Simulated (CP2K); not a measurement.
# Mn (P6_3/mmc) in CP2K: reference runs

Aim: a first look at Mn with PBE, on the cell as given and on a disturbed one.

All numbers are computed with CP2K 2026.2; they aren't measurements. Logs are shortened: lines on timing, memory, paths and dates and some standing lists are left out, and cuts for length are marked.

## (1) Starting point

It takes space group P6_3/mmc (No. 194, hexagonal). The conventional cell has a = 2.484 Å, b = 2.484 Å, c = 4.026 Å, α = 90.00°, β = 90.00°, γ = 120.00°. Mn (site symmetry -6m2) is surrounded by 12 Mn at 2.47 to 2.48 Å.

This isn't the form of Mn at room conditions, which is a 58-atom cubic cell.

## (2) Single point, PBE, collinear spin, ferromagnetic start

The input, mn_scf.inp:

```
&GLOBAL
  PROJECT mn_scf
  RUN_TYPE ENERGY_FORCE
  PRINT_LEVEL LOW
&END GLOBAL
&FORCE_EVAL
  METHOD QS
  STRESS_TENSOR ANALYTICAL
  &DFT
    BASIS_SET_FILE_NAME BASIS_MOLOPT_UCL
    POTENTIAL_FILE_NAME GTH_POTENTIALS
    UKS T
    MULTIPLICITY 9
    &MGRID
      CUTOFF 500
      REL_CUTOFF 60
      NGRIDS 4
    &END MGRID
    &QS
      METHOD GPW
      EPS_DEFAULT 1.0E-10
    &END QS
    &KPOINTS
      SCHEME MONKHORST-PACK 12 12 7
      GAMMA_CENTERED T
      SYMMETRY T
      SYMMETRY_BACKEND SPGLIB
    &END KPOINTS
    &SCF
      SCF_GUESS ATOMIC
      EPS_SCF 1.0E-6
      MAX_SCF 150
      ADDED_MOS 16 24
      CHOLESKY OFF
      EPS_EIGVAL 1.0E-7
      &DIAGONALIZATION ON
        ALGORITHM STANDARD
      &END DIAGONALIZATION
      &MIXING ON
        METHOD PULAY_MIXING
        ALPHA 0.4
        BETA 1.5
        NBUFFER 6
      &END MIXING
      &SMEAR ON
        METHOD FERMI_DIRAC
        ELECTRONIC_TEMPERATURE 580.23
      &END SMEAR
    &END SCF
    &XC
      &XC_FUNCTIONAL PBE
      &END XC_FUNCTIONAL
    &END XC
    &PRINT
      &KPOINTS ON
      &END KPOINTS
      &MULLIKEN ON
      &END MULLIKEN
      &MO ON
        ENERGIES T
        OCCUPATION_NUMBERS T
        &EACH
          QS_SCF 0
        &END EACH
        ADD_LAST NUMERIC
      &END MO
      &LOWDIN ON
      &END LOWDIN
      &HIRSHFELD ON
        SHAPE_FUNCTION DENSITY
      &END HIRSHFELD
    &END PRINT
  &END DFT
  &SUBSYS
    &CELL
      ABC 2.4836457705 2.4836457706 4.0261950000
      ALPHA_BETA_GAMMA 90.0000000000 90.0000000000 120.0000000005
      PERIODIC XYZ
    &END CELL
    &COORD
      SCALED
      Mn  0.3333333333 0.6666666667 0.2500000000
      Mn  0.6666666667 0.3333333333 0.7500000000
    &END COORD
    &KIND Mn
      BASIS_SET TZVP-MOLOPT-SR-GTH-q15
      POTENTIAL GTH-PBE-q15
      MAGNETIZATION 4.0
    &END KIND
    &PRINT
      &ATOMIC_COORDINATES ON
      &END ATOMIC_COORDINATES
      &CELL ON
      &END CELL
      &SYMMETRY ON
      &END SYMMETRY
    &END PRINT
  &END SUBSYS
  &PRINT
    &FORCES ON
    &END FORCES
    &STRESS_TENSOR ON
    &END STRESS_TENSOR
  &END PRINT
&END FORCE_EVAL
```

Potentials or basis: GTH_POTENTIALS Mn GTH-PBE-q15; TZVP-MOLOPT-SR-GTH basis.

On the command line:

```sh
OMP_NUM_THREADS=1 cp2k.psmp -i mn_scf.inp -o mn_scf.out
```

mn_scf.out:

```text

 CP2K| version string:                                       CP2K version 2026.2
 CP2K| Input file name                                                mn_scf.inp

 GLOBAL| Force Environment number                                              1
 GLOBAL| Basis set file name                                    BASIS_MOLOPT_UCL
 GLOBAL| Potential file name                                      GTH_POTENTIALS
 GLOBAL| MM Potential file name                                     MM_POTENTIAL
 GLOBAL| Coordinate file name                                      __STD_INPUT__
 GLOBAL| Method name                                                        CP2K
 GLOBAL| Project name                                                     mn_scf
 GLOBAL| Run type                                                   ENERGY_FORCE
 GLOBAL| FFT library                                                       FFTW3
[... 8 lines left out ...]
 GLOBAL| CPU model name                                                  UNKNOWN

 CELL| Volume [angstrom^3]:                                            21.508234
 CELL| Vector a [angstrom]:       2.484     0.000     0.000   |a| =     2.483646
 CELL| Vector b [angstrom]:      -1.242     2.151     0.000   |b| =     2.483646
 CELL| Vector c [angstrom]:       0.000     0.000     4.026   |c| =     4.026195
 CELL| Angle (b,c), alpha [degree]:                                    90.000000
 CELL| Angle (a,c), beta  [degree]:                                    90.000000
 CELL| Angle (a,b), gamma [degree]:                                   120.000000
 CELL| Numerically orthorhombic:                                              NO
 CELL| Periodicity                                                           XYZ

 CELL_REF| Volume [angstrom^3]:                                        21.508234
 CELL_REF| Vector a [angstrom     2.484     0.000     0.000   |a| =     2.483646
 CELL_REF| Vector b [angstrom    -1.242     2.151     0.000   |b| =     2.483646
 CELL_REF| Vector c [angstrom     0.000     0.000     4.026   |c| =     4.026195
 CELL_REF| Angle (b,c), alpha [degree]:                                90.000000
 CELL_REF| Angle (a,c), beta  [degree]:                                90.000000
 CELL_REF| Angle (a,b), gamma [degree]:                               120.000000
 CELL_REF| Numerically orthorhombic:                                          NO
 CELL_REF| Periodicity                                                       XYZ
[... 9 lines left out ...]
 TOTAL NUMBERS AND MAXIMUM NUMBERS

  Total number of            - Atomic kinds:                                   1
                             - Atoms:                                          2
                             - Shell sets:                                     2
                             - Shells:                                        22
                             - Primitive Cartesian functions:                 12
                             - Cartesian basis functions:                     82
                             - Spherical basis functions:                     70

  Maximum angular momentum of- Orbital basis functions:                        3
                             - Local part of the GTH pseudopotential:          2
                             - Non-local part of the GTH pseudopotential:      3

 MODULE QUICKSTEP: ATOMIC COORDINATES IN ANGSTROM

   Atom Kind Element         X             Y             Z       Z(eff)     Mass
      1    1 Mn   25     -0.000000      1.433934      1.006549  15.0000  54.9380
      2    1 Mn   25      1.241823      0.716967      3.019646  15.0000  54.9380

 Crystal Symmetry Information
       International Symbol:                                            P6_3/mmc
       Point Group Symbol:                                                 6/mmm
       Schoenflies Symbol:                                                 D6h^4
       Number of Symmetry Operations:                                         24

 SCF PARAMETERS         Density guess:                                    ATOMIC
                        --------------------------------------------------------
                        max_scf:                                             150
                        max_scf_history:                                       0
                        max_diis:                                              4
[... 5 lines left out ...]
                        --------------------------------------------------------
                        level_shift [a.u.]:                             0.000000
                        added MOs                                        16   24
                        --------------------------------------------------------
                        Mixing method:                              PULAY_MIXING
                                                charge density mixing in g-space
                        --------------------------------------------------------
                        Smear method:                                FERMI_DIRAC
                        Electronic temperature [K]:                        580.2
                        Electronic temperature [a.u.]:                  1.84E-03
                        Accuracy threshold:                             1.00E-10
                        --------------------------------------------------------
                        No outer SCF

 *******************************************************************************
[... 52 lines left out ...]
 [... further k-points ...]
 *******************************************************************************

 Extrapolation method: initial_guess

 Spin 1

 Number of electrons:                                                         19
 Number of occupied orbitals:                                                 19
 Number of molecular orbitals:                                                35

 Spin 2

 Number of electrons:                                                         11
 Number of occupied orbitals:                                                 11
 Number of molecular orbitals:                                                35

 Number of orbital functions:                                                 70
 Number of independent orbital functions:                                     70

 SCF WAVEFUNCTION OPTIMIZATION

  Step     Update method      Time    Convergence         Total energy    Change
  ------------------------------------------------------------------------------
     1 NoMix/Diag. 0.40E+00   14.6     1.07020533      -209.4176196579 -2.09E+02
     2 Pulay/Diag. 0.40E+00   13.3     0.02569896      -208.7445017271  6.73E-01
     3 Pulay/Diag. 0.40E+00   13.1     0.17070833      -208.2665590037  4.78E-01
     4 Pulay/Diag. 0.40E+00   13.1     0.05899479      -209.4546111445 -1.19E+00
     5 Pulay/Diag. 0.40E+00   12.8     0.28126958      -208.6556876559  7.99E-01
     6 Pulay/Diag. 0.40E+00   12.6     0.23358005      -209.5663692008 -9.11E-01
     7 Pulay/Diag. 0.40E+00   13.7     0.16715436      -209.0456009250  5.21E-01
     8 Pulay/Diag. 0.40E+00   13.9     0.00768852      -209.7694321241 -7.24E-01
     9 Pulay/Diag. 0.40E+00   13.6     0.03161158      -209.7245277728  4.49E-02
    10 Pulay/Diag. 0.40E+00   13.8     0.00786752      -209.9510810525 -2.27E-01
    11 Pulay/Diag. 0.40E+00   13.0     0.00920601      -210.3052681936 -3.54E-01
    12 Pulay/Diag. 0.40E+00   13.0     0.00529335      -209.1182188220  1.19E+00
    13 Pulay/Diag. 0.40E+00   12.6     0.00210274      -208.4796657851  6.39E-01
    14 Pulay/Diag. 0.40E+00   12.6     0.00010214      -208.2660346645  2.14E-01
    15 Pulay/Diag. 0.40E+00   12.5     0.00258106      -208.2587183268  7.32E-03
    16 Pulay/Diag. 0.40E+00   12.6     0.00249263      -208.2258306204  3.29E-02
    17 Pulay/Diag. 0.40E+00   12.7     0.00014030      -208.2251469367  6.84E-04
    18 Pulay/Diag. 0.40E+00   12.7     0.00001202      -208.2281716017 -3.02E-03
    19 Pulay/Diag. 0.40E+00   12.7     0.00000357      -208.2265358905  1.64E-03
    20 Pulay/Diag. 0.40E+00   12.7     0.00000072      -208.2265345259  1.36E-06

  *** SCF run converged in    20 steps ***

  Electronic density on regular grids:        -29.9999999851        0.0000000149
  Core density on regular grids:               29.9999999992       -0.0000000008
  Total charge density on r-space grids:        0.0000000140
  Total charge density g-space grids:           0.0000000140

  Overlap energy of the core charge distribution:               0.00000000000000
  Self energy of the core charge distribution:               -347.78809944724708
  Core Hamiltonian energy:                                     95.61268166709199
  Hartree energy:                                              67.08319784976337
  Exchange-correlation energy:                                -23.13350909977330
  Electronic entropic energy:                                  -0.00080549443789
  Fermi energy:                                                 0.56497514672120

  Total energy:                                              -208.22653452590021
  Total energy (extrapolated to T->0):                       -208.22613177868126

 MO| ALPHA EIGENVALUES AND OCCUPATION NUMBERS FOR K POINT 1
 MO|
 MO|  Index      Eigenvalue [a.u.]        Eigenvalue [eV]             Occupation
 MO|      1              -2.435793             -66.281302               1.000000
 MO|      2              -2.435504             -66.273428               1.000000
 MO|      3              -1.196054             -32.546271               1.000000
 MO|      4              -1.195040             -32.518693               1.000000
 MO|      5              -1.183215             -32.196914               1.000000
 MO|      6              -1.181558             -32.151838               1.000000
[... 566 lines left out ...]
 MO|     34               2.233056              60.764536               0.000000
 MO|     35               2.294233              62.429261               0.000000
 MO| Sum:                                                              14.981596
 MO| E(Fermi):            0.564975 a.u.         15.373756 eV
 MO| Band gap:            0.014429 a.u.          0.392641 eV

 [... the levels of further k-points ...]

  Integrated spin density:                                          0.0000000028
  Integrated absolute spin density:                                 0.0000000450

 !-----------------------------------------------------------------------------!
                     Mulliken Population Analysis

 #  Atom  Element  Kind  Atomic population (alpha,beta) Net charge  Spin moment
       1     Mn       1         7.500000     7.500000    -0.000001     0.000000
       2     Mn       1         7.500000     7.500000     0.000001    -0.000000
 # Total charge and spin       15.000000    15.000000    -0.000000     0.000000

 !-----------------------------------------------------------------------------!

 !-----------------------------------------------------------------------------!
                           Hirshfeld Charges

  #Atom  Element  Kind  Ref Charge     Population       Spin moment  Net charge
      1       Mn     1      15.000    7.500   7.500            0.000     -0.000
      2       Mn     1      15.000    7.500   7.500           -0.000      0.000

  Total Charge                                                           -0.000
 !-----------------------------------------------------------------------------!

 LOWDIN POPULATION ANALYSIS

 #  Atom  Element  Kind  Atomic population (alpha,beta) Net charge  Spin moment
       1     Mn       1         7.500000     7.500000    -0.000001     0.000000
       2     Mn       1         7.500000     7.500000     0.000001    -0.000000
 # Total charge and spin       15.000000    15.000000     0.000000     0.000000

 ENERGY| Total FORCE_EVAL ( QS ) energy [hartree]           -208.226544977319946

 FORCES| Atomic forces [hartree/bohr]
 FORCES|   Atom     x               y               z               |f|
 FORCES|      1 -4.93086919E-08  1.70693076E-08  2.37784241E-08   5.73421469E-08
 FORCES|      2  4.93086749E-08 -1.70693054E-08 -2.37784642E-08   5.73421482E-08
 FORCES| Sum    -1.70596912E-14  2.16269664E-15 -4.01227521E-14
 FORCES| Total atomic force                                       4.36525549E-14

 STRESS| Analytical stress tensor [bar]
 STRESS|                        x                   y                   z
 STRESS|      x       -8.08701779901E+03   1.01977283513E+01   5.39879408939E-03
 STRESS|      y        1.01977283513E+01  -8.07511700717E+03   3.11951809875E-03
 STRESS|      z        5.39879408939E-03   3.11951809875E-03  -1.20785405499E+04
 STRESS| 1/3 Trace                                            -9.41355845201E+03
 STRESS| Determinant                                          -7.88771105328E+11

 STRESS| Eigenvectors and eigenvalues of the analytical stress tensor [bar]
 STRESS|                        1                   2                   3
 STRESS| Eigenvalues  -1.20785405499E+04  -8.09287421786E+03  -8.06926058831E+03
 STRESS|      x          -0.000001350583      0.867173506474      0.498006134168
 STRESS|      y          -0.000000775772     -0.498006134169      0.867173506474
 STRESS|      z           0.999999999999      0.000000784850      0.000001345328
```

Wall time 4.8 min (1 thread of Arm Neoverse V1, shared host); peak memory 0.45 GiB.

Results:

```
Free energy     : -5666.1324 eV
Pressure        : -0.9 GPa
Net moment      : 0.00 μB per cell
Absolute moment : 0.00 μB per cell
```

Stress tensor (GPa, compression positive):
```
-0.81  0.00  0.00
 0.00 -0.81  0.00
 0.00  0.00 -1.21
```

Caveat: the starting moments collapsed, and a magnetic state may lie lower; the basis of atomic orbitals isn't converged, which shifts pressures, moduli and gaps.

[end of part 1 of 2]
